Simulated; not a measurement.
# LaSiPt: the cost of one run

Method: DFT PBE, scalar-relativistic, plane waves, PAW.

1 further run of the same task is left out (set aside as unsound or not needed).

## Step 1: Starting point

It takes space group I4_1md (No. 109, tetragonal). The conventional cell has a = 4.282 Å, b = 4.282 Å, c = 14.640 Å, α = 90.00°, β = 90.00°, γ = 90.00°. La (site symmetry 2mm) is surrounded by 6 Pt at 3.20 to 3.29 Å and 6 Si at 3.25 to 3.28 Å. Si (site symmetry 2mm) has 3 Pt at 2.46 Å and 6 La at 3.25 to 3.28 Å as nearest neighbours. Around Pt (site symmetry 2mm) lie 3 Si at 2.46 Å.

As a file:

```
CELL_PARAMETERS angstrom
-2.14089 2.14089 7.31995
2.14089 -2.14089 7.31995
2.14089 2.14089 -7.31995
ATOMIC_POSITIONS crystal
La 0.32997 0.32997 0.00000
La 0.07997 0.57997 0.50000
Si 0.74958 0.74958 0.00000
Si 0.49958 0.99958 0.50000
Pt 0.91745 0.91745 0.00000
Pt 0.66745 0.16745 0.50000
```

It goes back to an entry of the Materials Project.

It is the result of an earlier relaxation at this level (volume 22.37 Å³/atom; gap on the mesh: none (metal)).

## Step 2: Relaxing to 0.001 eV/Å, with the smearing for a metal

Response functions are second derivatives at a minimum, so forces and stress are first brought close to zero on the mesh and occupations that the response runs use.

Contents of input.yaml:

```yaml
crystal:
  lattice:
    - [-2.1408929095, 2.1408929095, 7.3199547247]
    - [2.1408929095, -2.1408929095, 7.3199547247]
    - [2.1408929095, 2.1408929095, -7.3199547247]
  atoms:
    - { symbol: La, position: [0.3299667204, 0.3299667204, 0.0] }
    - { symbol: La, position: [0.0799667204, 0.5799667204, 0.5] }
    - { symbol: Si, position: [0.7495817096, 0.7495817096, 0.0] }
    - { symbol: Si, position: [0.4995817096, 0.9995817096, 0.5] }
    - { symbol: Pt, position: [0.91745057, 0.91745057, 0.0] }
    - { symbol: Pt, position: [0.66745057, 0.16745057, 0.5] }
basis:
  ecutwfc: 420
kpoints:
  mp_grid: { grid: [12, 12, 12] }
hamiltonian:
  xc: pbe
scf:
  occupations: { method: fermi_dirac, width: 0.15 }
output:
  forces: true
  stress: true
  eigenvalues: true
relax:
  adjacent_minimum: "off"
  f_tol: 0.001
  max_steps: 60
  cell: { stress_tol: 0.01 }
```

Started as:

```bash
> dft run input.yaml --threads 4 --pin off --max-ram 10240MiB --backend cpu --events-out ev --progress --plain --runs-dir out
```

Q: Estimate wall time and peak memory on 4 threads of Intel Xeon Platinum 8175M at 2.50GHz (Skylake/Cascade Lake), shared host.

About 2.4 min, with a peak of 1 GiB.
